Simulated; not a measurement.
RbOH (P2_1/m) from a database of computed structures, relaxed with r2SCAN, was run in a plane-wave code under altered settings. All numbers are computed, without spin polarisation but where a row says otherwise.

```yaml
crystal:
  lattice:
    - [4.15638, 0.00000, 0.01568]
    - [0.00000, 4.18015, 0.00000]
    - [-1.42689, 0.00000, 5.79279]
  atoms:
    - { symbol: Rb, position: [0.17468, 0.25000, 0.28763] }
    - { symbol: Rb, position: [0.82532, 0.75000, 0.71237] }
    - { symbol: H, position: [0.47628, 0.25000, 0.91677] }
    - { symbol: H, position: [0.52372, 0.75000, 0.08323] }
    - { symbol: O, position: [0.32295, 0.25000, 0.76817] }
    - { symbol: O, position: [0.67705, 0.75000, 0.23183] }
```

The base run's other keys:
```yaml
kpoints:
  mp_grid: { grid: [4, 4, 2] }
hamiltonian:
  xc: hse06
scf:
  occupations: { method: fixed }
  n_extra_bands: 5
```

It takes 13 iterations with 1941 plane waves at 420 eV and 18 k points, and leaves a mean stress of +0.46 GPa. The gap over this mesh is 4.936 eV. It ran on 4 threads of Intel(R) Xeon(R) Platinum 8488C (Sapphire Rapids), on a shared host.

Outcomes, with energy and stress as changes against the base:
```
           setting    outcome  ΔF (meV/atom)  Δ mean stress (GPa)  gap on the mesh (eV)  iterations  wall time
hamiltonian.xc: hf  converged              –                 +0.7                13.198          25       24 s
basis.ecutwfc: 750  converged           -3.3                  0.0                 4.936          13       73 s
```
A dash marks a value that wasn't obtained or can't be compared. Stress is positive in compression. The base took 18 s. The base's mesh is coarse for a hybrid, so its own values aren't converged.

- hamiltonian.xc: hf. The mean stress moves by +0.7 GPa (single components by up to 1.9) and the gap on the mesh by +8.262 eV (to 13.198). It's another functional on the same cell, so totals aren't comparable.
- basis.ecutwfc: 750. 4707 plane waves in place of 1941. The free energy moves by -3.3 meV an atom, the mean stress by 0.0 GPa and the gap on the mesh by 0.000 eV (to 4.936). The base cutoff was converged to that degree.

The stress of a hybrid is loosely converged in these runs.

The meshes of the hybrids are coarse, so their gaps aren't converged to the digits shown.
